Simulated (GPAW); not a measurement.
Ta:

```
Ta
1.0
    -1.65128    1.65128    1.65128
     1.65128   -1.65128    1.65128
     1.65128    1.65128   -1.65128
Ta
1
Direct
  0.00000 0.00000 0.00000
```

```yaml
Program: GPAW 26.7.0
Task: relaxation of cell and atoms
Functional: PBEsol
Dispersion: D3(BJ)
Potentials_or_basis: PAW data sets generated in the run's folder for this functional
Cutoff: 600 eV
Basis: pw
k_mesh: 11 × 11 × 11
Occupations: fermi-dirac, width 0.05 eV
Spin: no spin polarisation
```

At the start: pressure -10.5 GPa; volume 18.01 Å³/atom.

Problem. How do energy, volume and symmetry change on relaxing?

Solution. Over 14 steps the energy falls by 32.1 meV/atom and the volume is 17.10 Å³/atom (-5.1 %); space group Im-3m (No. 229, to 0.05 Å).

Step by step:
```tsv
step	energy change (eV)	largest force (eV/Å)	pressure (GPa)	volume (Å³)
1	0.0000	0.0000	-10.52	18.01
2	-0.0288	0.0000	-3.55	17.38
3	-0.0200	0.0000	7.59	16.58
4	-0.0242	0.0000	6.07	16.68
5	-0.0295	0.0000	3.43	16.86
6	-0.0321	0.0000	0.26	17.09
7	-0.0301	0.0000	-2.77	17.32
8	-0.0303	0.0000	-2.65	17.31
9	-0.0306	0.0000	-2.41	17.29
10	-0.0310	0.0000	-2.06	17.26
11	-0.0314	0.0000	-1.62	17.23
12	-0.0318	0.0000	-1.10	17.19
13	-0.0320	0.0000	-0.52	17.14
14	-0.0321	0.0000	0.08	17.10
```

Final structure:
```cif
data_structure
_symmetry_space_group_name_H-M 'P 1'
_symmetry_Int_Tables_number 1
_cell_length_a 2.8110
_cell_length_b 2.8110
_cell_length_c 2.8110
_cell_angle_alpha 109.471
_cell_angle_beta 109.471
_cell_angle_gamma 109.471
_cell_volume 17.10
loop_
_atom_site_label
_atom_site_type_symbol
_atom_site_fract_x
_atom_site_fract_y
_atom_site_fract_z
_atom_site_occupancy
Ta1 Ta 0.00000 0.00000 0.00000 1
```

Caveat: the real-space grid changes only in steps as the cell moves; pairwise dispersion overbinds metals, which lowers pressure and volume.

Run time: the PBEsol+D3(BJ) cell relaxation behind this took 92 s of wall time on one thread of Arm Neoverse V1. The host was shared with other jobs.
